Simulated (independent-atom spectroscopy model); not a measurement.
**K₂CuP: photoelectron survey**

Material: K₂CuP, density 2.746 g/cm³ (from a DFT-relaxed cell). Peak areas are calculated for a homogeneous solid (computed cross sections, dipole angular factors, TPP-2M paths, tabulated binding energies of the elements, no chemical shifts). The TPP-2M gap parameter is set to 0, which shortens the paths if the solid is an insulator. The tabulated P 2p energy lies about 5 eV above that of elemental phosphorus, near the values of phosphates. Listed are full shells bound by more than 14 eV, with kinetic energy above 150 eV and area above 1 % of the strongest (a doublet is listed only if both partners pass the cuts on binding and kinetic energy, and then whole if its stronger partner passes 1 %); Auger lines and the 2s levels of N, O and F are left out, and shallow levels are bands in real solids.

Conditions: photon energy 1486.7 eV, 60° between source and analyser.

Peaks as binding energy (eV) (assignment, relative intensity): 16.2 (P 3s, 1.4), 18.3 (K 3p, 9.1), 34.8 (K 3s, 7.4), 75.1 (Cu 3p3/2, 20.2), 77.3 (Cu 3p1/2, 10.5), 122.5 (Cu 3s, 11.9), 135.3 (P 2p3/2, 9.2), 136.2 (P 2p1/2, 4.7), 189.3 (P 2s, 14.2), 294.6 (K 2p3/2, 55.9), 297.3 (K 2p1/2, 28.6), 378.6 (K 2s, 48.8), 932.7 (Cu 2p3/2, 100.0), 952.3 (Cu 2p1/2, 50.2), 1096.7 (Cu 2s, 27.0).
